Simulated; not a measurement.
**MgTe: relaxation of cell and atoms with BLYP+D4**

MgTe:

```
CELL_PARAMETERS angstrom
0.00000 2.97240 2.97240
2.97240 0.00000 2.97240
2.97240 2.97240 0.00000
ATOMIC_POSITIONS crystal
Te 0.50000 0.50000 0.50000
Mg 0.00000 0.00000 0.00000
```

The cell comes from a database or a generator and needn't be the stable form of this composition.

```yaml
Program: an electronic-structure code
Task: relaxation of cell and atoms
Functional: BLYP
Dispersion: D4
Potentials_or_basis: built-in PAW
Cutoff: "420 eV (not typed: the program's choice for these potentials)"
k_mesh: 8 × 8 × 8
Occupations: fermi-dirac, width 0.05 eV
Spin: no spin polarisation
```

The relaxed volume is 25.73 Å³/atom and the relaxed cell is a = 4.175 Å, b = 4.175 Å, c = 4.175 Å, α = 60.00°, β = 60.00°, γ = 60.00°. The space group after relaxing (to 0.05 Å) is Fm-3m (No. 225), the energy gained by relaxing is 1.7 meV/atom and the ionic steps are 4. The pressure after relaxing is 0.0 GPa. The band gap on the k mesh is 0.53 eV, indirect (least direct gap 2.33 eV).

The path:
| step | energy change (eV) | largest force (eV/Å) | volume (Å³) |
| --- | --- | --- | --- |
| 1 | 0.0000 | 0.0000 | 52.52 |
| 2 | -0.0032 | 0.0000 | 51.10 |
| 3 | -0.0035 | 0.0000 | 51.46 |
| 4 | -0.0034 | 0.0000 | 51.46 |

Final structure:
```
Te Mg
1.0
     0.00000    2.95229    2.95229
     2.95229    0.00000    2.95229
     2.95229    2.95229    0.00000
Te Mg
1 1
Direct
  0.50000 0.50000 0.50000
  0.00000 0.00000 0.00000
```

Levels at points of the mesh, in eV from the valence-band top:
```tsv
k point	band 9	band 10	band 11	band 12	band 13	band 14	band 15	band 16	band 17
(0.00, 0.00, 0.00)	-35.55	-11.51	0.00	0.00	0.00	2.44	6.27	6.27	6.27
(0.00, 0.00, -0.50)	-35.54	-10.36	-4.82	-0.51	-0.51	3.52	4.63	4.63	6.23
(0.00, -0.50, -0.50)	-35.54	-10.03	-4.03	-1.80	-1.80	0.53	3.42	10.29	10.29
```

Run time: 3.9 s on 2 threads of Arm Neoverse V1 (shared host), peak memory 0.32 GiB.

Caveat: the plane-wave basis is chosen anew once the cell has moved, so the energies of steps on either side of that aren't comparable; spin-orbit coupling is left out, which moves the levels of the heavy elements; the PAW data sets come from PBE, with cores solved anew for the run's functional, which leaves a small shift of forces and pressure. A hybrid or GW would open this gap; BLYP tends to underestimate it.
